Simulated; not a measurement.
# A run on Ti$_{2}$C that went wrong

The input below was meant for crystalline Ti$_{2}$C, with PBE, plane waves and PAW.

```yaml
crystal:
  lattice:
    - [1.540698181, 0.8895225095, 4.8137698526]
    - [-1.540698181, 0.8895225095, 4.8137698526]
    - [0.0, -1.779045019, 4.8137698526]
  atoms:
    - { symbol: Ti, position: [0.24549783, 0.24549783, 0.24549783] }
    - { symbol: Ti, position: [0.75450217, 0.75450217, 0.75450217] }
    - { symbol: C, position: [0.5, 0.5, 0.5] }
basis:
  ecutwfc: 420
kpoints:
  mp_grid: { grid: [18, 18, 18] }
hamiltonian:
  xc: pbe
scf:
  occupations: { method: gaussian, width: 0.1 }
  max_iter: 2
output:
  forces: true
  stress: true
  eigenvalues: true
```

Command:

```bash
dft run input.yaml --threads 1 --pin off --max-ram 2560MiB --backend cpu --events-out ev --progress --plain --runs-dir out
```

The program printed (HF is the Harris–Foulkes energy, dr2 the density residual in eV):

```text
basis.fft_grid_basis auto: the FFT boxes are laid along the combinations [[1, 0, -1], [0, 1, -1], [0, 0, 1]] of the cell's own vectors, 3.081, 3.081 and 5.132 Å long. The dense box has 24×24×36 points. Along the cell's own vectors, as sized, it would have 36×36×36, 2.25 times as many. Of the 12 symmetry operations that the crystal satisfies within crystal.symmetry.tolerance (time reversal apart …
Pseudopotential: Ti, paw, valence charge 12, recommended cutoff 420 eV (normal)
Pseudopotential: C, paw, valence charge 4, recommended cutoff 420 eV (normal)
Crystal: 3 atoms, lattice volume = 39.583 Å³
Basis set: ecut = 420 eV, 785 PW (Γ), FFT grids on a1−a3, a2−a3, a3, exchange–correlation on 48×48×72 points (8 copies of the dense FFT grid, shifted against one another)
Bands: 18, of which v1, the nominal top of the filled ones, is band 14 counted from 1 (13 counted from 0)
Symmetry: 12 space group operations
Space group: R-3m (ITA 166), of the structure as read, at distance tolerance 3.4e-5 Å
k-points: 580 of 5832
Initial density: superposition of atomic densities, corrected by the library's trained network
SCF iter   1: HF=-5252.244661 eV  Δρ=7.46e-3  dr2=3.03e-2
SCF iter   2: HF=-5252.239657 eV  Δρ=3.96e-3  dr2=1.07e-2
Error: did not converge after 2 iterations: dr2 = 1.07e-2 (threshold 1.00e-7), under the density mixer `msr1`, which `scf.mixing.algorithm: auto` chose by the deck's other keys (type `scf.mixing.algorithm: msr1` to keep it); raise `scf.max_iter`, which need not help a stalled SCF …
```

Question: Which fault does the input hold?
A. Two atoms' positions swapped
B. Cartesian positions typed as fractional ones
C. No empty bands beside a smearing
D. A smearing that washes the moments out
E. Too few SCF iterations allowed

Answer: E. The limit came before the density residual met its threshold. The cure is a higher or no limit.

The change to the input:

```diff
 scf:
-  max_iter: 2
```

With the mended input the run converges and gives no gap, a pressure of 0.55 GPa.

The mended run took 27 s on 1 thread of Arm Neoverse V1, with other jobs on the host, peak memory 0.57 GiB.